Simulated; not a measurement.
ThSi2:

```
CELL_PARAMETERS angstrom
3.98500 0.00000 0.00000
-1.99250 3.45111 0.00000
0.00000 0.00000 4.22000
ATOMIC_POSITIONS crystal
Th 0.00000 0.00000 0.00000
Si 0.66667 0.33333 0.50000
Si 0.33333 0.66667 0.50000
```

| Item | Value |
| --- | --- |
| Program | unnamed code |
| Task | relaxation of cell and atoms |
| Functional | PBE |
| Dispersion | D3(BJ) |
| Potentials or basis | built-in PAW earlier set |
| Cutoff | 420 eV |
| Density cutoff | 3360 eV |
| k mesh | 8 × 8 × 6 |
| Occupations | methfessel-paxton, width 0.1 eV |
| Spin | no spin polarisation |

At the start: volume 19.35 Å³/atom.

Question: How do energy, volume and symmetry change on relaxing?

Answer: It ends after 6 steps and the volume is 19.81 Å³/atom (+2.4 %); space group P6/mmm (No. 191, to 0.05 Å).

Step by step:
```csv
step,energy change (eV),largest force (eV/Å),volume (Å³)
1,0.0000,0.0000,58.04
2,-0.0411,0.0000,58.43
3,-0.0468,0.0000,60.04
4,-0.0496,0.0000,59.44
5,-0.0496,0.0000,59.42
6,-0.0496,0.0000,59.42
```

Final structure:
```cif
data_structure
_symmetry_space_group_name_H-M 'P 1'
_symmetry_Int_Tables_number 1
_cell_length_a 4.0850
_cell_length_b 4.0850
_cell_length_c 4.1114
_cell_angle_alpha 90.000
_cell_angle_beta 90.000
_cell_angle_gamma 120.000
_cell_volume 59.42
loop_
_atom_site_label
_atom_site_type_symbol
_atom_site_fract_x
_atom_site_fract_y
_atom_site_fract_z
_atom_site_occupancy
Th1 Th 0.00000 0.00000 0.00000 1
Si1 Si 0.66667 0.33333 0.50000 1
Si2 Si 0.33333 0.66667 0.50000 1
```

Caveat: the plane-wave basis is chosen anew once the cell has moved, so the energies of steps on either side of that aren't comparable; pairwise dispersion overbinds metals, which lowers pressure and volume.

The PBE+D3(BJ) cell relaxation behind this (3 atoms in its input) took 7.9 s of wall time on 2 threads of Intel Xeon Platinum 8488C (Sapphire Rapids), with a peak memory of 0.48 GiB. Command: `dft run input.yaml --threads 2 --pin off --max-ram 5120MiB --backend cpu --events-out ev --progress --plain --runs-dir out`. The host was shared, and the program was a development build.
